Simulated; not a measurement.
# InHg: from the listed structure to its properties, part 2 of 2

This session takes InHg and sets out to find the equilibrium cell, compute bands, density of states and charges and compare with the cell as listed.

DFT PBE, scalar-relativistic, plane waves, PAW. The steps go on from the part before.

## 4. Variant: accuracy low, ecutwfc left out

Input file input.yaml:

```yaml
crystal:
  lattice:
    - [1.796, 1.0369210835, 4.3573333333]
    - [-1.796, 1.0369210835, 4.3573333333]
    - [0.0, -2.0738421669, 4.3573333333]
  atoms:
    - { symbol: In, position: [0.5, 0.5, 0.5] }
    - { symbol: Hg, position: [0.0, 0.0, 0.0] }
kpoints:
  mp_grid: { grid: [15, 15, 15] }
hamiltonian:
  xc: pbe
scf:
  occupations: { method: gaussian, width: 0.1 }
output:
  forces: true
  eigenvalues: true
  stress: true
relax:
  adjacent_minimum: "off"
  f_tol: 0.005
  max_steps: 80
  cell: { stress_tol: 0.05 }
accuracy: low
```

Command:

```
> dft run input.yaml --threads 1 --pin off --max-ram 2560MiB --backend cpu --events-out ev --progress --plain --runs-dir out
```

What it wrote (excerpt; [...] marks lines left out):

```text
Warning: RAYON_NUM_THREADS=1 ignored (pool sized by the plan → 1); use --threads N
[...]
Pseudopotentials: kind: paw
Pseudopotential: In, paw, valence charge 13, recommended cutoff 420 eV (normal), In.paw
Pseudopotential: Hg, paw, valence charge 20, recommended cutoff 420 eV (normal), Hg.paw
Functional definition: PBE
[...]
Crystal: 2 atoms, lattice volume = 48.688 Å³
Basis set: ecut = 420 eV, 921 PW (Γ), exchange–correlation on 72×72×72 points (8 copies of the dense FFT grid, shifted against one another)
Bands: 21, of which v1, the nominal top of the filled ones, is band 17 counted from 1 (16 counted from 0)
Symmetry: 12 space group operations
Space group: R-3m (ITA 166), of the structure as read, at distance tolerance 3.7e-5 Å
k-points: 344 of 3375
[...]
SCF iter   1: F=—  HF=-19411.246040 eV  |F-HF|=—  |Δ(HF+E_count)|=         —  Δρ=9.64e-4  dr2=5.12e-4  ethr=1.77e-3  ⟨swp⟩=6.0  Hψ=31569  notcnv=0
[...]
  atom   1  In    -0.00000000     0.00000000     0.00000000
  atom   2  Hg     0.00000000     0.00000000    -0.00000000
[...]
--- Stress (GPa, compression-positive) ---
       -0.008428       0.000000       0.000000
        0.000000      -0.008428       0.000000
       -0.000000       0.000000      -0.008332
  P = ⅓ Tr σ = -0.0084 GPa (-0.084 kbar)
--- Band table (eV; the first three rows and the last of 344) ---
[... band rows left out ...]
[...]
--- Relaxed structure (5 steps of the walk, 5 accepted, 1 SCFs on fresh bases) ---
  F+E_penalty+E_count = -19411.31763382 eV   max|allowed force component| = 1.430e-28 eV/Å   (the final SCF, on the basis selected at the relaxed cell)
  cell:  # Å, volume = 54.6515 Å³
    - [1.8836240529649777, 1.0875108540483918, 4.446550456234307]
    - [-1.8836240529649777, 1.0875108540483918, 4.446550456234307]
    - [1.2021007427572752e-34, -2.17502170804576, 4.4465504562467855]
  atoms:
    - { symbol: In, position: [0.4999999999999999, 0.4999999999999999, 0.4999999999999999] }
    - { symbol: Hg, position: [-3.1430925244985572e-34, -3.1430925244985572e-34, -3.1430925245743363e-34] }
```

Wall time 2 min (1 thread of Arm Neoverse V1, shared host); peak memory 0.59 GiB.

```tsv
run	ending	energy change	pressure (GPa)	gap (eV)	force (eV/Å)	cycles	time
step 3	converged	0	0.0	0.00	0.00	-	2 min
variant	converged	0.0 meV/atom	0.0	0.00	0.00	-	2 min
```

The changed keys (accuracy and ecutwfc) make no visible difference here (energy 0.0 meV/atom).

## 5. Relaxation repeated from the new cell

Input file input.yaml:

```yaml
crystal:
  lattice:
    - [1.883624053, 1.087510854, 4.4465504562]
    - [-1.883624053, 1.087510854, 4.4465504562]
    - [0.0, -2.175021708, 4.4465504562]
  atoms:
    - { symbol: In, position: [0.5, 0.5, 0.5] }
    - { symbol: Hg, position: [0.0, 0.0, 0.0] }
basis:
  ecutwfc: 420
kpoints:
  mp_grid: { grid: [15, 15, 15] }
hamiltonian:
  xc: pbe
scf:
  occupations: { method: gaussian, width: 0.1 }
output:
  forces: true
  stress: true
  eigenvalues: true
relax:
  adjacent_minimum: "off"
  f_tol: 0.005
  max_steps: 80
  cell: { stress_tol: 0.05 }
```

Command:

```
> dft run input.yaml --threads 1 --pin off --max-ram 2560MiB --backend cpu --events-out ev --progress --plain --runs-dir out
```

What it wrote (excerpt; [...] marks lines left out):

```text
Warning: RAYON_NUM_THREADS=1 ignored (pool sized by the plan → 1); use --threads N
[...]
Pseudopotentials: kind: paw
Pseudopotential: In, paw, valence charge 13, recommended cutoff 420 eV (normal), In.paw
Pseudopotential: Hg, paw, valence charge 20, recommended cutoff 420 eV (normal), Hg.paw
Functional definition: PBE
[...]
Crystal: 2 atoms, lattice volume = 54.652 Å³
Basis set: ecut = 420 eV, 1095 PW (Γ), exchange–correlation on 72×72×72 points (8 copies of the dense FFT grid, shifted against one another)
Bands: 21, of which v1, the nominal top of the filled ones, is band 17 counted from 1 (16 counted from 0)
Symmetry: 12 space group operations
Space group: R-3m (ITA 166), of the structure as read, at distance tolerance 3.8e-5 Å
k-points: 344 of 3375
[...]
SCF iter   1: F=—  HF=-19411.317150 eV  |F-HF|=—  |Δ(HF+E_count)|=         —  Δρ=9.11e-4  dr2=7.48e-4  ethr=1.77e-3  ⟨swp⟩=5.9  Hψ=31591  notcnv=0
[...]
Entropy (-TS):   -0.004563 eV (-2.281 meV/atom)
Fermi energy:    11.059263 eV
[...]
--- Forces (eV/Å), atoms counted from 1 ---
  atom   1  In    -0.00000000     0.00000000     0.00000000
  atom   2  Hg    -0.00000000    -0.00000000     0.00000000
[...]
--- Stress (GPa, compression-positive) ---
       -0.008425       0.000000       0.000000
        0.000000      -0.008425      -0.000000
        0.000000      -0.000000      -0.008332
  P = ⅓ Tr σ = -0.0084 GPa (-0.084 kbar)
--- Band table (eV; the first three rows and the last of 344) ---
[... band rows left out ...]
[...]
--- Relaxed structure (1 steps of the walk, 1 accepted, 1 SCFs on fresh bases) ---
  F+E_penalty+E_count = -19411.31763382 eV   max|allowed force component| = 2.524e-29 eV/Å   (the final SCF, on the basis selected at the relaxed cell)
  cell:  # Å, volume = 54.6515 Å³
    - [1.8836240529553097, 1.087510854025802, 4.4465504562]
    - [-1.8836240529553097, 1.087510854025802, 4.4465504562]
    - [0.0, -2.1750217080516037, 4.4465504562]
  atoms:
    - { symbol: In, position: [0.5, 0.5, 0.5] }
    - { symbol: Hg, position: [0.0, 0.0, 0.0] }
```

Run time: 47 s. Hardware: 1 thread of Arm Neoverse V1, shared host; peak memory 0.61 GiB.

The steps of the relaxation:

```
step  energy from step 1 (eV/cell)  largest force component (eV/Å)  pressure (GPa)  volume (Å³)
   1                        0.0000                          0.0000           -0.01        54.65
   2                        0.0000                          0.0000           -0.01        54.65
```

Step 1 is the start. Step 2 repeats the geometry before it on a plane-wave basis chosen anew for that cell, so its energy need not be comparable with the rows above.

Lengths and angles in the start's conventional setting:

|  | before | after | change |
| --- | --- | --- | --- |
| a (Å) | 3.767 | 3.767 | 0.0 % |
| b (Å) | 3.767 | 3.767 | 0.0 % |
| c (Å) | 13.340 | 13.340 | 0.0 % |
| volume (Å³/atom) | 27.33 | 27.33 | 0.0 % |
| shortest distance (Å) | 3.110 | 3.110 | 0.0 % |
| space group (0.01 Å) | R-3m | R-3m | same |

Forces and stress were held to the start's 12 operations: a distortion of lower symmetry was not tested.

## 6. Bands, states and charges

Input file input.yaml:

```yaml
crystal:
  lattice:
    - [1.883624053, 1.087510854, 4.4465504562]
    - [-1.883624053, 1.087510854, 4.4465504562]
    - [0.0, -2.1750217081, 4.4465504562]
  atoms:
    - { symbol: In, position: [0.5, 0.5, 0.5] }
    - { symbol: Hg, position: [0.0, 0.0, 0.0] }
basis:
  ecutwfc: 420
kpoints:
  mp_grid: { grid: [15, 15, 15] }
  band_path:
    path:
      - [[0.0, 0.0, 0.0], [0.5, 0.5, 0.5], [0.79345569, 0.20654431, 0.5]]
      - [[0.5, -0.20654431, 0.20654431], [0.5, 0.0, 0.0], [0.0, 0.0, 0.0], [0.35327216, -0.35327216, 0.0]]
      - [[0.64672784, 0.0, 0.35327216], [0.5, 0.0, 0.5], [0.0, 0.0, 0.0]]
    npoints: 14
hamiltonian:
  xc: pbe
scf:
  occupations: { method: gaussian, width: 0.1 }
  n_extra_bands: 6
output:
  forces: true
  stress: true
  eigenvalues: true
  populations: true
  dos: { projected: true, de: 0.02, nscf_kmesh: { grid: [23, 23, 23] } }
  bader: true
  write_density: true
  write_potential: true
  elf: true
  volumetric_format: npy
```

Command:

```
> dft run input.yaml --threads 1 --pin off --max-ram 2560MiB --backend cpu --events-out ev --progress --plain --runs-dir out
```

What it wrote:

```text
Warning: RAYON_NUM_THREADS=1 ignored (pool sized by the plan → 1); use --threads N
scf.n_extra_bands = 6 over 17 filled bands (N_el = 33.0): the run solves 23 bands
Engine: dft, aarch64-unknown-linux-gnu
Pseudopotentials: kind: paw
Pseudopotential: In, paw, valence charge 13, recommended cutoff 420 eV (normal), In.paw
Pseudopotential: Hg, paw, valence charge 20, recommended cutoff 420 eV (normal), Hg.paw
Functional definition: PBE
  parameter kappa = 0.804
  parameter beta = 0.06672455060314922
  exchange = pbe_x(kappa = kappa, mu = beta*pi^2/3)
  correlation = pbe_c(beta = beta)
Crystal: 2 atoms, lattice volume = 54.652 Å³
Basis set: ecut = 420 eV, 1095 PW (Γ), exchange–correlation on 72×72×72 points (8 copies of the dense FFT grid, shifted against one another)
Bands: 23, of which v1, the nominal top of the filled ones, is band 17 counted from 1 (16 counted from 0)
Symmetry: 12 space group operations
Space group: R-3m (ITA 166), of the structure as read, at distance tolerance 3.8e-5 Å
k-points: 344 of 3375
Non-local potential: In, projectors of the file, l = 0: 2, l = 1: 2, l = 2: 2, l = 3: 2
Non-local potential: Hg, projectors of the file, l = 0: 3, l = 1: 2, l = 2: 2, l = 3: 1
PAW form: soft (Blöchl's): semilocal exchange-correlation on the pseudo side does not see the compensation charge
PAW one-centre angular grid: In, 590 points (default); XC on 64 Gauss nodes
PAW one-centre angular grid: Hg, 590 points (default); XC on 64 Gauss nodes
Initial density: superposition of atomic densities (neutral atoms: chi_scale 0, normalization atom), corrected by the library's trained network
Initial wavefunctions: pseudopotential atomic-orbital guess
Functional: x = pbe(κ = 0.804, μ = 0.2195149727645171), c = pbe(β = 0.06672455060314922)
SCF iter   1: F=—  HF=-19411.317163 eV  |F-HF|=—  |Δ(HF+E_count)|=         —  Δρ=9.12e-4  dr2=7.53e-4  ethr=1.77e-3  ⟨swp⟩=6.2  Hψ=36818  notcnv=0  defer=5
preconditioner: auto → Kerker (q_TF=auto, 2.508 Å⁻¹)  [metal: Δε(μ)=0.015 eV  Ē_g=15.422 eV  σ=0.100 eV  W_gap=0.08  n_scr=14 (ndim 8)  ℏωp=25.1 eV  f_vac=0.000  D(μ)=0.91/eV (n_scr^D=2)]
SCF iter   2: F=—  HF=-19411.317692 eV  |F-HF|=—  |Δ(HF+E_count)|=   5.29e-4  Δρ=6.39e-4  dr2=3.81e-4  ethr=2.28e-6  ⟨swp⟩=2.7  Hψ=15635  notcnv=0  defer=6
SCF iter   3: F=—  HF=-19411.317641 eV  |F-HF|=—  |Δ(HF+E_count)|=   5.13e-5  Δρ=1.58e-4  dr2=3.62e-5  ethr=1.16e-6  ⟨swp⟩=2.0  Hψ=7859  notcnv=0  defer=6
SCF iter   4: F=—  HF=-19411.317633 eV  |F-HF|=—  |Δ(HF+E_count)|=   7.79e-6  Δρ=7.76e-5  dr2=4.78e-6  ethr=1.10e-7  ⟨swp⟩=2.6  Hψ=9865  notcnv=0  defer=6
SCF iter   5: F=—  HF=-19411.317634 eV  |F-HF|=—  |Δ(HF+E_count)|=   7.79e-7  Δρ=2.48e-5  dr2=3.58e-7  ethr=1.45e-8  ⟨swp⟩=2.7  Hψ=11871  notcnv=0  defer=6
SCF iter   6: F=-19411.317634 eV  HF=-19411.317634 eV  |F-HF|=4.53e-8  |Δ(HF+E_count)|=   9.35e-8  Δρ=8.97e-6  dr2=5.12e-8  ethr=3.03e-10  ⟨swp⟩=11.5  Hψ=54070  notcnv=0
SCF 1 converged in 6 iterations: F = -19411.317634 eV  dr2 = 5.12e-8
NSCF: frozen V_eff on 101 k-points
NSCF: frozen V_eff on 1156 k-points
SCF converged after 6 iterations
Free energy (F): -19411.317634 eV
Harris-Foulkes:  -19411.317634 eV  (|F-HF|=4.53e-8)
Internal energy: -19411.313071 eV  (E = F + TS)
E sigma→0 (E₀):  -19411.315352 eV
Entropy (-TS):   -0.004563 eV (-2.281 meV/atom)
Fermi energy:    11.059254 eV
--- Per-component energies (eV) ---
  E_band       = -480.163547
  E_kinetic    = 844.763191
  E_local      = -4023.876693  (includes V_loc(G=0)·N_el)
  E_nonlocal   = 437.669189
  E_hartree    = 1682.227389
  E_xc         = -436.446843
  E_vxc        = -362.249159  (∫ρ·V_xc dr)
  E_paw        = -14096.530341  (= ΣΔE_a)
  E_vpaw       = -740.920757  (= ΣTr[D̂ρ^β])
  E_aug_tail   = 0.000949  (compensation charges beyond the density's cutoff)
  E_ewald      = -3819.119913
  E_smearing   = -0.004563  (= −TS)
  E_closure    = -0.000000  (closes the sum)
  Σ components = -19411.317634   (vs F -19411.317634, Δ=0.00e0)
--- Forces (eV/Å), atoms counted from 1 ---
  atom   1  In    -0.00000000    -0.00000000     0.00000000
  atom   2  Hg    -0.00000000     0.00000000     0.00000000
  max |Σ_I F_I| component: 4.21e-29 eV/Å
--- Stress (GPa, compression-positive) ---
       -0.008357       0.000000       0.000000
        0.000000      -0.008357      -0.000000
       -0.000000      -0.000000      -0.008430
  P = ⅓ Tr σ = -0.0084 GPa (-0.084 kbar)
--- Band table (eV; the first three rows and the last of 344) ---
  k-point 0: bands = ["-104.0117", "-52.4695", "-52.4309", "-52.4309", "-3.5415", "-3.5391", "-3.5391", "-3.4812", "-3.4812", "2.1570", "3.8794", "4.0995", "4.0995", "4.2387", "4.2387", "10.5424", "11.5133", "16.6385", "16.6385", "20.2506", "20.6200", "20.6200", "20.7486"]
  k-point 1: bands = ["-104.0117", "-52.4695", "-52.4310", "-52.4309", "-3.5410", "-3.5369", "-3.5344", "-3.4831", "-3.4808", "2.2267", "3.8945", "4.0901", "4.1144", "4.2176", "4.2310", "10.5025", "11.6614", "16.1129", "16.5665", "19.8607", "20.0744", "20.3419", "20.5064"]
  k-point 2: bands = ["-104.0117", "-52.4694", "-52.4313", "-52.4310", "-3.5447", "-3.5257", "-3.5217", "-3.4885", "-3.4793", "2.4331", "3.9293", "4.0718", "4.1541", "4.1634", "4.2120", "10.4170", "12.0347", "14.9976", "16.3846", "18.8331", "19.3661", "19.6940", "20.1154"]
  k-point 343: bands = ["-104.0117", "-52.4695", "-52.4310", "-52.4309", "-3.5301", "-3.5234", "-3.5188", "-3.4689", "-3.4656", "3.7880", "3.9049", "4.0350", "4.1009", "4.2067", "4.4720", "4.7690", "16.4807", "17.1133", "18.1160", "19.1646", "19.9319", "20.4457", "21.6913"]
--- Löwdin populations: 2 sites ---
  site symbol       q [e]
     0     In     13.7301
     1     Hg     19.1249
  spilling = 0.004393 (of n_electrons = 33.000000)
--- Bader charges: 2 sites ---
  site symbol  charge [e]  shift [e]
     0     In      0.3778     0.0000
     1     Hg     -0.3778     0.0000
  estimated error of the sums over rays = 1.5e-4 e
```

It took 83 s on 1 thread of Arm Neoverse V1, shared host; peak memory 0.97 GiB.

Site by site:

```tsv
atom	Löwdin electrons	Bader charge (e)	Bader volume (Å³)
In1	13.73	+0.38	25.3
Hg2	19.12	-0.38	29.3
```

From bands.tsv, the levels nearest the Fermi level at the path's corners, in eV from the Fermi level:

```
point  band 13  band 14  band 15  band 16  band 17  band 18  band 19  band 20
    Γ    -6.96    -6.82    -6.82    -0.52     0.45     5.58     5.58     9.19
    T    -6.85    -6.85    -6.84    -6.37     6.61     6.61     7.53     7.53
   H2    -6.92    -6.76    -3.25    -2.98    -1.39    -0.97     3.67     4.33
   H0    -6.92    -6.76    -3.25    -2.98    -1.39    -0.97     3.67     4.33
    L    -7.00    -6.57    -4.83    -4.29     2.03     2.09     4.74     5.62
    Γ    -6.96    -6.82    -6.82    -0.52     0.45     5.58     5.58     9.19
   S0    -6.84    -6.84    -3.37    -3.04    -1.52     0.56     1.39     6.15
   S2    -6.84    -6.84    -3.37    -3.04    -1.52     0.56     1.39     6.15
    F    -6.80    -6.57    -3.94    -2.71    -0.97    -0.94     2.33     6.52
    Γ    -6.96    -6.82    -6.82    -0.52     0.45     5.58     5.58     9.19
```

Counts of states by energy window (eV from the Fermi level), total and by projection:

```csv
from,to,total,In 5s,In 5p,Hg 6s,Hg 5d
-8,-7,4.97,0.33,0.21,0.13,4.29
-7,-6,5.62,0.09,0.15,0.11,5.26
-6,-5,0.60,0.16,0.16,0.14,0.13
-5,-4,0.70,0.23,0.19,0.18,0.08
-4,-3,0.79,0.27,0.20,0.24,0.06
-3,-2,0.64,0.23,0.21,0.15,0.03
-2,-1,0.68,0.17,0.34,0.12,0.02
-1,0,0.79,0.11,0.52,0.09,0.02
0,1,0.90,0.10,0.59,0.09,0.02
1,2,0.86,0.09,0.52,0.10,0.02
2,3,1.10,0.05,0.66,0.14,0.02
3,4,1.12,0.03,0.60,0.12,0.01
4,5,1.06,0.02,0.50,0.09,0.01
5,6,0.98,0.01,0.34,0.07,0.01
```

A further 18 or so states lie below the table's range.

Axes a, b and c in the maps are those of this run's conventional cell (a, b, c = 3.767, 3.767, 13.340 Å).

Density in a lattice plane of the grid's cell (edges 3.77 and 13.34 Å, at 0.000 of the third edge), which holds In and Hg.

Values in e/Å³, 12 rows by 6 columns:
```
 0.54  0.29  0.13  0.10  0.13  0.29
 0.06  0.08  0.19  0.33  0.19  0.08
 0.04  0.06  0.13  0.18  0.13  0.06
 0.05  0.08  0.27  0.52  0.27  0.08
 0.34  0.21  0.13  0.12  0.13  0.21
12.89  3.08  0.20  0.07  0.20  3.08
 0.34  0.21  0.13  0.12  0.13  0.21
 0.05  0.08  0.27  0.52  0.27  0.08
 0.04  0.06  0.13  0.18  0.13  0.06
 0.06  0.08  0.19  0.33  0.19  0.08
 0.54  0.29  0.13  0.10  0.13  0.29
17.55  5.41  0.29  0.07  0.29  5.41
```
Columns run along the first of these edges and rows up along the second, over one cell in 6 and 12 even steps from the bottom left corner. Atoms in the plane (fractional): In at (0.00, 0.50), Hg at (0.00, 0.00).

ELF in the same plane.

Values, 12 rows by 6 columns:
```
0.32 0.29 0.23 0.22 0.23 0.29
0.13 0.19 0.24 0.25 0.24 0.19
0.06 0.12 0.22 0.25 0.22 0.12
0.08 0.14 0.29 0.33 0.29 0.14
0.26 0.24 0.23 0.24 0.23 0.24
0.00 0.17 0.24 0.17 0.24 0.17
0.26 0.24 0.23 0.24 0.23 0.24
0.08 0.14 0.29 0.33 0.29 0.14
0.06 0.12 0.22 0.25 0.22 0.12
0.13 0.19 0.24 0.25 0.24 0.19
0.32 0.29 0.23 0.22 0.23 0.29
0.80 0.50 0.29 0.09 0.29 0.50
```
Columns run along the first of these edges and rows up along the second, over one cell in 6 and 12 even steps from the bottom left corner. Atoms in the plane (fractional): In at (0.00, 0.50), Hg at (0.00, 0.00).

Both are smooth fields of the valence electrons: close to the nuclei they are not physical.

## 7. Back to the database's cell

Input file input.yaml:

```yaml
crystal:
  lattice:
    - [1.796, 1.0369210835, 4.3573333333]
    - [-1.796, 1.0369210835, 4.3573333333]
    - [0.0, -2.0738421669, 4.3573333333]
  atoms:
    - { symbol: In, position: [0.5, 0.5, 0.5] }
    - { symbol: Hg, position: [0.0, 0.0, 0.0] }
basis:
  ecutwfc: 420
kpoints:
  mp_grid: { grid: [15, 15, 15] }
hamiltonian:
  xc: pbe
scf:
  occupations: { method: gaussian, width: 0.1 }
output:
  forces: true
  stress: true
  eigenvalues: true
  populations: true
  write_density: true
  write_potential: true
  elf: true
  volumetric_format: npy
```

Command:

```
> dft run input.yaml --threads 1 --pin off --max-ram 2560MiB --backend cpu --events-out ev --progress --plain --runs-dir out
```

What it wrote (excerpt; [...] marks lines left out):

```text
[...]
SCF converged after 6 iterations
Free energy (F): -19411.246665 eV
[...]
E sigma→0 (E₀):  -19411.244472 eV
Entropy (-TS):   -0.004385 eV (-2.193 meV/atom)
Fermi energy:    12.941455 eV
[...]
--- Forces (eV/Å), atoms counted from 1 ---
  atom   1  In     0.00000000     0.00000000    -0.00000000
  atom   2  Hg     0.00000000     0.00000000    -0.00000000
[...]
--- Stress (GPa, compression-positive) ---
        4.255644       0.000000       0.000000
        0.000000       4.255644       0.000000
        0.000000       0.000000       4.715539
  P = ⅓ Tr σ = 4.4089 GPa (44.089 kbar)
--- Band table (eV; the first three rows and the last of 344) ---
  k-point 0: bands = ["-102.3825", "-50.8492", "-50.7956", "-50.7956", "-1.7895", "-1.7745", "-1.7745", "-1.6887", "-1.6887", "3.2222", "5.3717", "5.7008", "5.7008", "5.9097", "5.9097", "11.9555", "13.5449", "19.2970", "19.2970", "22.3721", "23.1803"]
[...]
--- Löwdin populations: 2 sites ---
  site symbol       q [e]
     0     In     13.7877
     1     Hg     19.0487
  spilling = 0.004958 (of n_electrons = 33.000000)
```

Wall time 24 s (1 thread of Arm Neoverse V1, shared host); peak memory 0.54 GiB.

Per atom:

```tsv
atom	Löwdin electrons
In1	13.79
Hg2	19.05
```

The Löwdin counts miss 0.16 of the 33 electrons, which the atomic orbitals do not span, so they are no charges.

The maps below are laid out on this run's own conventional cell (a, b, c = 3.592, 3.592, 13.072 Å).

Density in a lattice plane of the grid's cell (edges 3.59 and 13.07 Å, at 0.000 of the third edge), which holds In and Hg.

Ten even steps from '0' (0.05 e/Å³) to '9' (17.53 e/Å³):
```
200000
000000
000000
000000
000000
000000
000000
000000
100000
710001
100000
000000
000000
000000
000000
000000
000000
000000
200000
930003
```
Columns run along the first of these edges and rows up along the second, over one cell in 6 and 20 even steps from the bottom left corner. Atoms in the plane (fractional): In at (0.00, 0.50), Hg at (0.00, 0.00).

ELF in the same plane.

Values, 12 rows by 6 columns:
```
0.32 0.30 0.25 0.23 0.25 0.30
0.16 0.21 0.23 0.25 0.23 0.21
0.06 0.14 0.25 0.27 0.25 0.14
0.09 0.16 0.29 0.35 0.29 0.16
0.25 0.24 0.25 0.26 0.25 0.24
0.00 0.14 0.23 0.19 0.23 0.14
0.25 0.24 0.25 0.26 0.25 0.24
0.09 0.16 0.29 0.35 0.29 0.16
0.06 0.14 0.25 0.27 0.25 0.14
0.16 0.21 0.23 0.25 0.23 0.21
0.32 0.30 0.25 0.23 0.25 0.30
0.80 0.50 0.29 0.11 0.29 0.50
```
Columns run along the first of these edges and rows up along the second, over one cell in 6 and 12 even steps from the bottom left corner. Atoms in the plane (fractional): In at (0.00, 0.50), Hg at (0.00, 0.00).

Both are smooth fields of the valence electrons: close to the nuclei they are not physical.

## 8. Summary of results

The summary covers parts 1 to 2. Changes of volume or cell count from the first structure of part 1.

| quantity | value |
| --- | --- |
| relaxed cell (conventional) | a = 3.767 Å, b = 3.767 Å, c = 13.340 Å, α = 90.00°, β = 90.00°, γ = 120.00° |
| space group (0.01 Å) | R-3m (No. 166) |
| volume | 27.33 Å³/atom |
| formation energy (elements from runs with the same settings, not shown) | -0.01 eV/atom |
| gap | none (metal) |
| states at the Fermi level | 0.89 per eV per cell |
| Bader charges | In +0.38, Hg -0.38 e |
| listed cell | 35.4 meV/atom above the relaxed cell, 4.4 GPa, gap none (metal) |
| step 4, run with accuracy low, ecutwfc left out (against step 3) | 0.0 meV/atom |

In words: Relaxation raised the volume by 12.2 %. Bands cross the Fermi level: a metal at this level of theory. Of the projected weight within 0.25 eV of the Fermi level, the largest part is In 5p (76 %). Bader charges reach 0.4 e, so charge transfer in this metal is small. The listed cell costs 35.4 meV/atom and carries a pressure of 4.4 GPa at this level. Spin-orbit coupling is left out, which matters for the bands of Hg.
